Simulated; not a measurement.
# Ga2O3 (P1): notebook, part 2 of 2

The steps go on from the part before.

## (3) Projected density of states, PBEsol (cell sheared at random, sigma 0.03, atoms nudged by 0.01 Å)

input.yaml

```yaml
crystal:
  lattice:
    - [2.31792125, 1.25812645, 4.47426622]
    - [-2.55099343, 1.42869694, 4.54915012]
    - [0.0311823, -3.00436059, 4.61370793]
  atoms:
    - { symbol: Ga, position: [0.35532441, 0.35765176, 0.35486328] }
    - { symbol: Ga, position: [0.14258232, 0.14427422, 0.14809317] }
    - { symbol: Ga, position: [0.64684635, 0.64193288, 0.64522376] }
    - { symbol: Ga, position: [0.85928943, 0.85230765, 0.85449679] }
    - { symbol: O, position: [0.55159001, 0.94817659, 0.25058366] }
    - { symbol: O, position: [0.2498911, 0.55249629, 0.94857095] }
    - { symbol: O, position: [0.94469321, 0.25448621, 0.54970061] }
    - { symbol: O, position: [0.44761172, 0.05485042, 0.74694518] }
    - { symbol: O, position: [0.74921867, 0.44349733, 0.05594139] }
    - { symbol: O, position: [0.05295279, 0.75032667, 0.44558121] }
hamiltonian:
  xc: pbesol
  pseudopotentials: { kind: paw }
kpoints:
  mp_grid: { grid: [7, 7, 6] }
scf:
  occupations: { method: fermi_dirac, width: 0.05 }
  n_extra_bands: 25
output:
  forces: true
  stress: true
  eigenvalues: true
  dos: { projected: true, de: 0.05, nscf_kmesh: { grid: [11, 11, 9] } }
```

Potentials or basis: built-in PAW.

On the command line:

```sh
$ dft run input.yaml --threads 4 --pin off --max-ram 11264MiB --backend cpu --events-out ev --progress --plain --runs-dir out
```

What it wrote:

```text
Warning: RAYON_NUM_THREADS=4 ignored (pool sized by the plan → 4); use --threads N
scf.n_extra_bands = 25 over 44 filled bands (N_el = 88.0): the run solves 69 bands
Engine: dft, aarch64-unknown-linux-gnu
[... 75 lines left out ...]
  k-point 1: bands = ["-9.7762", "-8.1031", "-7.9613", "-7.9298", "-7.6224", "-7.5172", "-3.5832", "-3.5053", "-3.4736", "-3.4344", "-3.3816", "-3.3599", "-3.3230", "-3.2908", "-3.2669", "-3.2606", "-3.2136", "-3.2005", "-3.1638", "-3.1295", "-3.0947", "-3.0501", "-2.9039", "-2.8582", "-2.4060", "-2.2135", "1.8998", "2.6118", "3.4114", "4.3129", "4.5112", "5.3208", "5.7205", "6.1331", "6.3978", "7.2694", "7.8990", "8.1323", "8.2788", "8.5683", "8.6352", "8.7475", "9.0760", "9.1442", "12.7628", "15.7118", "16.2761", "17.7566", "18.2932", "18.7066", "19.5495", "20.1176", "20.6057", "20.8503", "21.1012", "21.6549", "22.5679", "22.7811", "23.0539", "23.0932", "24.8452", "25.8381", "25.9882", "26.5645", "27.5594", "27.5994", "28.3986", "28.7202", "29.9650"]
  k-point 2: bands = ["-9.4403", "-8.4636", "-7.9615", "-7.9349", "-7.6604", "-7.5513", "-3.5366", "-3.4828", "-3.4428", "-3.4123", "-3.3858", "-3.3713", "-3.3134", "-3.2996", "-3.2755", "-3.2634", "-3.2183", "-3.2164", "-3.1773", "-3.1270", "-3.0952", "-3.0137", "-2.9217", "-2.8406", "-2.5765", "-2.3824", "2.2285", "2.8784", "2.9545", "4.3917", "5.0197", "5.7959", "5.8896", "6.4270", "7.0529", "7.1215", "7.3139", "7.4884", "8.0337", "8.2479", "8.4291", "8.4532", "9.0354", "9.1477", "14.2383", "15.5801", "16.2471", "16.9244", "18.1737", "18.5866", "19.6972", "20.4104", "20.6145", "20.7907", "21.7140", "21.8495", "22.2940", "22.5338", "22.9735", "23.3566", "24.3537", "24.6209", "25.4042", "25.9563", "26.7684", "26.8774", "28.4639", "28.9331", "29.9603"]
  k-point 147: bands = ["-8.8856", "-8.6426", "-8.1483", "-7.9774", "-7.8772", "-7.5883", "-3.5128", "-3.4884", "-3.4381", "-3.3974", "-3.3883", "-3.3742", "-3.3506", "-3.3403", "-3.2706", "-3.2681", "-3.2451", "-3.2181", "-3.1533", "-3.1239", "-3.0982", "-3.0840", "-2.9348", "-2.8617", "-2.5982", "-2.3845", "2.3637", "2.7114", "3.6591", "4.1488", "5.1823", "5.3971", "6.2097", "6.5246", "6.9402", "7.2167", "7.3859", "7.6788", "8.0736", "8.1812", "8.2877", "8.7059", "8.8064", "8.8468", "15.3348", "15.5226", "16.1931", "16.3929", "18.2879", "19.0204", "19.3678", "20.1304", "20.5313", "20.8478", "21.2573", "21.7117", "22.1748", "22.4964", "22.9284", "23.3270", "23.9829", "24.4212", "25.3569", "25.4569", "26.2378", "26.7063", "28.4253", "28.6873", "29.0262"]
```

dos.tsv:

```text
# E-E_F[eV]	g_bin_mean(E)[states/eV]	N(E)
# format = dft-dos/2
# fermi_ev = 10.715358
# fermi_mp_grid = 11 11 9
# fermi_mp_shift = 0 0 0
# nscf_kmesh_grid = 11 11 9
# nscf_kmesh_shift = 0 0 0
# g_bin_mean(E): the states in a bin one row spacing wide, centred on E, divided by that spacing. States that the method places at a single energy (under output.dos.method: tetrahedron, those of a tetrahedron whose four corners have one energy) are counted whole in the row whose bin holds that energy (on the edge of two bins, in the lower row). The sum of g_bin_mean over a run of rows, times the row spacing, is the number of states from half a spacing under the first of them to half a spacing over the last (a plain sum, not the trapezoid rule).
-21.111332	0.000000e0	0.000000e0
-21.061332	0.000000e0	0.000000e0
-21.011332	0.000000e0	0.000000e0
-20.961332	0.000000e0	0.000000e0
-20.911332	0.000000e0	0.000000e0
-20.861332	0.000000e0	0.000000e0
[... 838 lines left out ...]
21.088668	0.000000e0	1.380000e2
21.138668	0.000000e0	1.380000e2
```

It took 2 min on 4 threads of Arm Neoverse V2, shared host; peak memory 1.7 GiB.

Results:

```
Free energy            : -18341.3340 eV
Pressure               : 4.3 GPa
Largest force          : 0.951 eV/Å
Band gap on the k mesh : 2.59 eV, indirect (least direct gap 2.78 eV)
```

Forces in eV/Å, atoms in the order of the input:
```
Ga   0.510 -0.732 -0.330
Ga   0.211  0.042  0.090
Ga  -0.750  0.511  0.169
Ga  -0.403  0.157 -0.106
O    0.269  0.151 -0.032
O   -0.079 -0.161 -0.160
O    0.179 -0.210 -0.145
O   -0.104 -0.338  0.033
O    0.063  0.681  0.285
O    0.104 -0.100  0.195
```

Stress tensor (GPa, compression positive):
```
11.40  9.71  3.67
 9.71  2.33  5.58
 3.67  5.58 -0.96
```

Levels at points of the mesh, in eV from the valence-band top:
| k point | band 42 | band 43 | band 44 | band 45 | band 46 | band 47 |
| --- | --- | --- | --- | --- | --- | --- |
| (0.00, 0.00, 0.00) | -0.54 | -0.24 | -0.19 | 2.59 | 6.40 | 6.61 |
| (0.00, 0.00, -0.50) | -1.16 | -0.35 | -0.21 | 6.04 | 6.33 | 6.43 |

States per cell in windows of 1 eV (zero at the valence-band top; states under -8 eV left out):
| from (eV) | total | O 2p | Ga 4s | Ga 4p | O 2s | Ga 3d |
| --- | --- | --- | --- | --- | --- | --- |
| -8.0 | 0.47 | 0.27 | 0.16 | 0.01 | 0.01 | 0.02 |
| -7.0 | 3.88 | 2.36 | 0.99 | 0.26 | 0.14 | 0.12 |
| -6.0 | 2.66 | 1.69 | 0.49 | 0.25 | 0.15 | 0.08 |
| -5.0 | 4.31 | 3.10 | 0.19 | 0.76 | 0.15 | 0.09 |
| -4.0 | 4.38 | 3.34 | 0.16 | 0.63 | 0.15 | 0.08 |
| -3.0 | 4.93 | 4.07 | 0.12 | 0.51 | 0.12 | 0.08 |
| -2.0 | 7.54 | 6.75 | 0.08 | 0.43 | 0.08 | 0.14 |
| -1.0 | 7.83 | 7.41 | 0.03 | 0.11 | 0.03 | 0.17 |
| 0.0 | 0.00 | 0.00 | 0.00 | 0.00 | 0.00 | 0.00 |
| 1.0 | 0.00 | 0.00 | 0.00 | 0.00 | 0.00 | 0.00 |
| 2.0 | 0.01 | 0.00 | 0.01 | 0.00 | 0.00 | 0.00 |
| 3.0 | 0.13 | 0.02 | 0.06 | 0.01 | 0.04 | 0.00 |
| 4.0 | 0.35 | 0.09 | 0.12 | 0.04 | 0.09 | 0.00 |
| 5.0 | 1.01 | 0.28 | 0.37 | 0.14 | 0.20 | 0.00 |
| 6.0 | 3.87 | 1.00 | 1.82 | 0.54 | 0.39 | 0.01 |
| 7.0 | 2.22 | 0.64 | 1.05 | 0.27 | 0.15 | 0.00 |

Caveat: odd divisions of the mesh miss points on the zone boundary, where band edges often lie, so the gap on the mesh can be too wide; the pressure holds a Pulay correction of +0.9 GPa for the finite cutoff; the PAW data sets come from PBE, with cores solved anew for the run's functional, which leaves a small shift of forces and pressure.

## (4) Projected density of states, r2SCAN (cell sheared at random, sigma 0.03, atoms nudged by 0.01 Å)

input.yaml: that of step 3 with these lines changed.

```diff
@@ -17,3 +17,3 @@
 hamiltonian:
-  xc: pbesol
+  xc: r2scan
   pseudopotentials: { kind: paw }
```

On the command line:

```sh
$ dft run input.yaml --threads 4 --pin off --max-ram 11264MiB --backend cpu --events-out ev --progress --plain --runs-dir out
```

It took 3 min on 4 threads of Arm Neoverse V2, shared host; peak memory 2.3 GiB.

Results (log left out):

```
Free energy            : -18577.2295 eV
Pressure               : 2.8 GPa
Largest force          : 0.983 eV/Å
Band gap on the k mesh : 3.35 eV, indirect (least direct gap 3.54 eV)
```

Forces on the atoms (eV/Å):
```
Ga   0.524 -0.752 -0.356
Ga   0.214  0.049  0.112
Ga  -0.765  0.530  0.185
Ga  -0.418  0.150 -0.121
O    0.337  0.191 -0.064
O   -0.129 -0.063 -0.177
O    0.137 -0.262 -0.114
O   -0.162 -0.387  0.056
O    0.101  0.612  0.304
O    0.160 -0.068  0.175
```

Stress tensor (GPa, compression positive):
```
10.21 10.38  3.92
10.38  0.48  5.87
 3.92  5.87 -2.36
```

Levels at points of the mesh, in eV from the valence-band top:
```
            k point  band 41  band 42  band 43  band 44  band 45  band 46  band 47  band 48
 (0.00, 0.00, 0.00)    -0.59    -0.53    -0.25    -0.19     3.35     7.29     7.52     9.73
(0.00, 0.00, -0.50)    -1.30    -1.17    -0.35    -0.21     6.88     7.20     7.28     7.45
```

States per cell in windows of 0.5 eV (zero at the valence-band top; states under -8 eV left out):
```
from (eV)  total  O 2p  Ga 4s  Ga 4p  O 2s  Ga 3d
     -8.0   0.00  0.00   0.00   0.00  0.00   0.00
     -7.5   0.28  0.17   0.09   0.01  0.00   0.01
     -7.0   1.39  0.86   0.38   0.08  0.03   0.03
     -6.5   2.19  1.39   0.52   0.15  0.07   0.06
     -6.0   1.73  1.11   0.35   0.14  0.07   0.05
     -5.5   1.12  0.74   0.19   0.09  0.06   0.03
     -5.0   1.63  1.18   0.09   0.28  0.04   0.03
     -4.5   2.43  1.80   0.09   0.40  0.08   0.04
     -4.0   2.24  1.69   0.08   0.34  0.08   0.04
     -3.5   2.36  1.85   0.08   0.30  0.07   0.04
     -3.0   2.38  1.95   0.07   0.27  0.05   0.03
     -2.5   2.54  2.15   0.05   0.23  0.05   0.04
     -2.0   3.38  2.98   0.04   0.23  0.04   0.06
     -1.5   4.05  3.69   0.03   0.18  0.03   0.08
     -1.0   5.27  4.96   0.02   0.09  0.02   0.11
     -0.5   3.01  2.87   0.01   0.02  0.01   0.06
      0.0   0.00  0.00   0.00   0.00  0.00   0.00
      0.5   0.00  0.00   0.00   0.00  0.00   0.00
      1.0   0.00  0.00   0.00   0.00  0.00   0.00
      1.5   0.00  0.00   0.00   0.00  0.00   0.00
      2.0   0.00  0.00   0.00   0.00  0.00   0.00
      2.5   0.00  0.00   0.00   0.00  0.00   0.00
      3.0   0.00  0.00   0.00   0.00  0.00   0.00
      3.5   0.03  0.00   0.01   0.00  0.01   0.00
      4.0   0.06  0.01   0.03   0.01  0.02   0.00
      4.5   0.10  0.02   0.04   0.01  0.03   0.00
      5.0   0.16  0.03   0.06   0.02  0.04   0.00
      5.5   0.23  0.06   0.08   0.03  0.06   0.00
      6.0   0.37  0.09   0.13   0.05  0.08   0.00
      6.5   0.83  0.20   0.34   0.13  0.14   0.00
      7.0   2.05  0.48   1.02   0.28  0.21   0.00
      7.5   1.85  0.46   0.91   0.26  0.16   0.00
```

Caveat: odd divisions of the mesh miss points on the zone boundary, where band edges often lie, so the gap on the mesh can be too wide; the PAW data sets come from PBE, with cores solved anew for the run's functional, which leaves a small shift of forces and pressure. A k mesh can miss the band edges.

## (5) Overview

| level | cutoff (eV) | gap on the mesh (eV) | pressure (GPa) | largest force (eV/Å) |
| --- | --- | --- | --- | --- |
| LDA | 420 | 2.60 | -2.8 | 0.90 |
| PBEsol | 420 | 2.59 | 4.3 | 0.95 |
| r2SCAN | 500 | 3.35 | 2.8 | 0.98 |

Alike in all rows: task projected density of states; potentials or basis built-in PAW; no spin polarisation; cell sheared at random, sigma 0.03, atoms nudged by 0.01 Å; k mesh 7 × 7 × 6; smearing fermi-dirac 0.05 eV.

Caveats: odd divisions of the mesh miss points on the zone boundary, where band edges often lie, so the gap on the mesh can be too wide; the PAW data sets come from PBE, with cores solved anew for the run's functional, which leaves a small shift of forces and pressure.

Absolute energies hang on the potentials; compare differences alone.
